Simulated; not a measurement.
## Au: the effect of functional

Crystal: Au.

```
CELL_PARAMETERS angstrom
1.42066 -2.57286 0.00000
1.42066 2.57286 0.00000
0.00000 0.00000 4.92558
ATOMIC_POSITIONS crystal
Au 0.33467 0.66533 0.25000
Au 0.66533 0.33467 0.75000
```

This isn't the form of Au at room conditions, which is fcc.

The cell isn't the ideal one: volume scaled by 1.02.

Alike in all runs:

| Item | Value |
| --- | --- |
| Program | unnamed code |
| Task | single point |
| Potentials or basis | all-electron LAPW, scalar-relativistic |
| Cutoff | 257 eV (chosen from the basis error) |
| Basis error allowed | 0.001 eV/atom |
| k mesh | 11 × 11 × 6 |
| Occupations | fermi-dirac, width 0.05 eV |
| Spin | no spin polarisation |

```csv
functional,pressure (GPa)
LDA,?
PBEsol,-7.9
r2SCAN,-3.2
```

Task: What does the run with functional LDA give?

Result: Pressure -12.1 GPa.

Wall time of the runs with 2 atoms in the input: LDA single point, 93 s; PBEsol single point, 1.7 min; r2SCAN single point, 2 min. They ran on one thread of Arm Neoverse N1. This isn't a like-for-like benchmark. The hosts were shared with other jobs. The program was a development build.
